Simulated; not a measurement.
# TiSi: the effect of exx share

TiSi:

```xyz
2
Lattice="3.7989 0.0000 0.0000 0.0000 1.8067 2.1395 0.0000 -1.8067 2.1395" Properties=species:S:1:pos:R:3 pbc="T T T"
Ti    0.0000    0.0000    0.1919
Si    1.8995    0.0000    2.3819
```

The cell comes from a database or a generator and needn't be the stable form of this composition.

Alike in all runs:

| Item | Value |
| --- | --- |
| Program | unnamed code |
| Task | single point |
| Functional | r2SCAN0 form with a typed share of exact exchange |
| Potentials or basis | built-in PAW |
| Cutoff | 500 eV (not typed: the program's choice for these potentials) |
| k mesh | 4 × 6 × 6 |
| Occupations | fermi-dirac, width 0.05 eV |
| Spin | no spin polarisation |
| Share of exact exchange | 0.5 |

Problem. One run gave: pressure -5.3 GPa. Which exx share did it use?
A. 0.1
B. 0.35
C. 0
D. 0.25
E. 0.5

Solution. E.

```tsv
exx share	functional	pressure (GPa)
0	r2SCAN0 form with a typed share of exact exchange	-1.9
0.1	r2SCAN0 form with a typed share of exact exchange	-2.6
0.15	r2SCAN0 form with a typed share of exact exchange	-3.1
0.25	r2SCAN0	-3.7
0.35	r2SCAN0 form with a typed share of exact exchange	-4.4
0.5	r2SCAN0 form with a typed share of exact exchange	-5.3
```

Caveats: all runs use coarse meshes; the PAW data sets come from PBE, with cores solved anew for the run's functional, which leaves a small shift of forces and pressure; the thresholds are loose for stress (some runs).

Timing: 6 timed runs behind this (inputs of 2 atoms) needed 0.91 to 20 s of wall time each (median 16 s), on 2 threads of AMD EPYC 9R45 (Zen 5). Among them: r2SCAN0 single point, 17 s. Launch command: `dft run input.yaml --threads 2 --pin off --max-ram 5632MiB --backend cpu --events-out ev --progress --plain --runs-dir out`. The hosts were shared with other jobs. The program was a development build.
